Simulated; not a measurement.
## NaInSe2 (R-3m) by several functionals

All numbers come from an electronic-structure code. No magnetic order and no zero-point or thermal motion.

Structure: a 4-atom cell of NaInSe2 started from a crystallographic database, at its r2SCAN minimum. The symmetry is R-3m (No. 166, trigonal); a = 3.998 Å, c = 20.875 Å in the conventional setting, 24.08 Å³ an atom. Na is surrounded by 6 Se at 3.01 Å; In is surrounded by 6 Se at 2.78 Å; Se is surrounded by 3 In at 2.78 Å and 3 Na at 3.01 Å.

```cif
data_structure
_symmetry_space_group_name_H-M 'P 1'
_symmetry_Int_Tables_number 1
_cell_length_a 7.3310
_cell_length_b 7.3310
_cell_length_c 7.3310
_cell_angle_alpha 31.646
_cell_angle_beta 31.646
_cell_angle_gamma 31.646
_cell_volume 96.31
loop_
_atom_site_label
_atom_site_type_symbol
_atom_site_fract_x
_atom_site_fract_y
_atom_site_fract_z
_atom_site_occupancy
Na1 Na 0.50000 0.50000 0.50000 1
In1 In 0.00000 0.00000 0.00000 1
Se1 Se 0.25944 0.25944 0.25944 1
Se2 Se 0.74056 0.74056 0.74056 1
```

Relaxed lattice by functional, symmetry kept:
```csv
functional,k mesh,a (Å),c (Å),volume (Å³/atom)
PBE,8×8×8,4.038,21.178,24.92
r2SCAN,6×6×6,3.998,20.875,24.08
PBEsol,6×6×6,3.973,20.870,23.78
```

On this one geometry the levels give:

| level | k mesh | gap (eV) | kind | edges | least direct gap (eV) | rough cost |
| --- | --- | --- | --- | --- | --- | --- |
| LDA | 8×8×8 | 0.87 | indirect | (1/4, 3/8, 3/8) → Γ | 1.03 | 12 core-seconds |
| PBE | 8×8×8 | 1.08 | indirect | (1/4, 3/8, 3/8) → F | 1.28 | 11 core-seconds |
| PBE+SOC | 8×8×8 | 1.03 | indirect | T → F | 1.16 | 90 core-seconds |
| r2SCAN | 8×8×8 | 1.49 | indirect | (1/4, 3/8, 3/8) → F | 1.74 | 19 core-seconds |
| G0W0@PBE (287 empty bands, 120 eV, 4×4×4) | 4×4×4 | 1.83 | – | T → F (mesh) | – | 9 core-minutes |

PBE, PBE+SOC: smearing of 0.02 eV; the others have fixed occupations.
Wave cutoffs: 420 eV, 500 eV (r2SCAN).
Points off the special ones are mesh points or PBE's searched band edges, reused at the other levels.
The G0W0 gap is PBE's gap over the path plus the quasiparticle shift read on the mesh. G0W0 here is at a finite number of bands, screening cutoff and k mesh, not at the basis limit.
Costs come from shared machines and give only the order; PBE's includes the band path.

The r2SCAN gap is indirect, 1.49 eV (k = (1/4, 3/8, 3/8) to F), below the direct gap of 1.74 eV at F. Spin-orbit coupling changes the PBE gap by -0.05 eV, to 1.03 eV.

Spin-orbit coupling moves the least or the direct gap by up to 0.12 eV, so it has to be included where a tenth of an eV counts. Among these functionals the gap stays indirect.

Only the levels marked +SOC include spin-orbit coupling.

Coordinates of k points refer to the reciprocal vectors of the primitive cell of the runs.

With a shallow d shell on the cation, G0W0 converges slowly in bands and cutoff, so these values are in doubt.
